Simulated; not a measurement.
## Ti$_{2}$O: what a set of calculations says

Plane-wave DFT with scalar-relativistic PAW potentials. The crystal relaxes under PBE to P-3m1 with a = 2.979 Å, c = 4.805 Å, 12.31 Å³/atom. No spin polarisation.

```
Ti O
1.0
     2.97900    0.00000    0.00000
    -1.48950    2.57989    0.00000
     0.00000    0.00000    4.80502
Ti O
2 1
Cartesian
  1.4895 0.8600 1.2789
  0.0000 1.7199 3.5261
  0.0000 0.0000 0.0000
```

Each line comes from a run of its own, at the level named and at that level's relaxed cell.

- Compression. PBEsol: B0 = 196 GPa, B' = 4.3.
- Elasticity. PBEsol: B = 195, G = 107, E = 272 GPa, ν = 0.27 (Hill).
- Surfaces. PBE: (001) Ti 2.95 J/m², work function 4.70 eV.
- Under pressure. PBEsol: at 60 GPa the volume is 81.8 % of its rest value, relaxed within the start's symmetry (group found there: P-3m1).

All values are for 0 K without zero-point motion.

Spin polarisation was left out, and a magnetic state may lie lower.

Cost: 19 of the runs behind this (inputs of 3 to 9 atoms) needed 4.6 s to 14 min of wall time each (median 59 s), on one thread of various AMD EPYC, Arm Neoverse and Intel Xeon processors (where recorded). Some hosts were shared, so the times are rough. The program was a development build.
